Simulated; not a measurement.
All numbers below come from an electronic-structure code, DFT PBE, scalar-relativistic, plane waves, PAW. All cells share a 420 eV cutoff and Γ-centred k meshes spaced at most about 0.3 Å⁻¹ (about 0.25 or finer for metals, 2π included). Spin is collinear.

Temperature and zero-point effects are left out.

Question: Order these relaxed structures of YbPO₄ by energy, lowest first, with the energy over the lowest of them.
A.
(parallel moments up to 0.8 μB)
```cif
data_structure
_symmetry_space_group_name_H-M 'Cmcm'
_symmetry_Int_Tables_number 63
_cell_length_a 6.9531
_cell_length_b 6.1516
_cell_length_c 6.9223
_cell_angle_alpha 90.000
_cell_angle_beta 90.000
_cell_angle_gamma 90.000
_cell_volume 296.08
loop_
_atom_site_label
_atom_site_type_symbol
_atom_site_symmetry_multiplicity
_atom_site_Wyckoff_symbol
_atom_site_fract_x
_atom_site_fract_y
_atom_site_fract_z
_atom_site_occupancy
Yb1 Yb 4 c 0.50000 0.86656 0.25000 1
P1 P 4 c 0.50000 0.35571 0.25000 1
O1 O 8 f 0.50000 0.19963 0.42693 1
O2 O 8 g 0.17884 0.99521 0.75000 1
```

B.
(parallel moments up to 0.8 μB)
```cif
data_structure
_symmetry_space_group_name_H-M 'Cmcm'
_symmetry_Int_Tables_number 63
_cell_length_a 5.4143
_cell_length_b 8.2824
_cell_length_c 7.3240
_cell_angle_alpha 90.000
_cell_angle_beta 90.000
_cell_angle_gamma 90.000
_cell_volume 328.44
loop_
_atom_site_label
_atom_site_type_symbol
_atom_site_symmetry_multiplicity
_atom_site_Wyckoff_symbol
_atom_site_fract_x
_atom_site_fract_y
_atom_site_fract_z
_atom_site_occupancy
Yb1 Yb 4 a 0.00000 0.00000 0.00000 1
P1 P 4 c 0.50000 0.85834 0.25000 1
O1 O 8 g 0.26215 0.96768 0.25000 1
O2 O 8 f 0.50000 0.75791 0.07405 1
```

Answer: A (0 meV/atom), B (25 meV/atom). Forms: A Cmcm; B Cmcm. Counting O atoms around P and Yb (those within 1.25 times the shortest such distance or 1.15 times the sum of covalent radii): A has Yb 8, P 4; B has Yb 6, P 4. Both come from invented guesses. The lowest form computed isn't among them: it has the zircon type, space group I4_1/amd (No. 141), 12.1 Å³/atom, is reached from a cell as deposited in COD and lies 25 meV/atom below the best shown.

The k mesh leaves some 4 meV/atom of noise in the energy of each metallic cell. In such compounds of Yb a zero gap at this level may well be an artefact, since no Hubbard U is applied. Another magnetic order may lie lower. Cells relaxed within their symmetry can be saddle points. Some candidate types were left out of the draw beforehand, so a known form may be missing.
